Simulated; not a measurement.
Runs of the program on ZrBrN. It takes space group Pmmn (No. 59, orthorhombic). Conventional cell: a = 3.620 Å, b = 4.119 Å, c = 9.022 Å, α = 90.00°, β = 90.00°, γ = 90.00°. Around Zr (site symmetry mm2) lie 4 N at 2.15 Å. Br (site symmetry mm2) is surrounded by 2 Zr at 2.77 Å. N (site symmetry mm2) has 4 Zr at 2.15 Å as nearest neighbours. The cell is a database's computed one.

```csv
task,level,cutoff (eV),basis error allowed,gap on the mesh (eV),pressure (GPa),largest force (eV/Å)
band structure,PBEsol,294,0.002 eV/atom,1.75,-2.1,0.23
single point,PBEsol,318,0.001 eV/atom,1.75,-2.1,0.23
band structure,LDA,294,0.002 eV/atom,(a),-4.5,(b)
band structure,r2SCAN,294,0.002 eV/atom,2.21,-0.1,0.04
```

Alike in all rows: potentials or basis all-electron LAPW, scalar-relativistic; no spin polarisation; cell as given; k mesh 7 × 7 × 3; smearing fermi-dirac 0.05 eV.

Problem. Estimate the missing entries.

Solution. (a) 1.73; (b) 0.36.

Caveats: this functional lacks dispersion, which binds the layers, so the pressure and a relaxed spacing across them are unreliable (some runs); an odd mesh through Γ misses points on the zone boundary, where band edges often lie (some runs).

A k mesh can miss the band edges, and the runs leave out spin-orbit coupling on Br, Zr.

Not every run made on this cell is shown here.

Wall time of the runs with 6 atoms in the input: LDA band structure, 16 s; PBEsol band structure, 16 s; r2SCAN band structure, 16 s; PBEsol single point, 20 s. They ran on 4 threads of Intel Xeon 6975P-C (Granite Rapids). The times give a sense of scale, and aren't a controlled comparison. The hosts were shared, so the times are rough. The program was a development build.
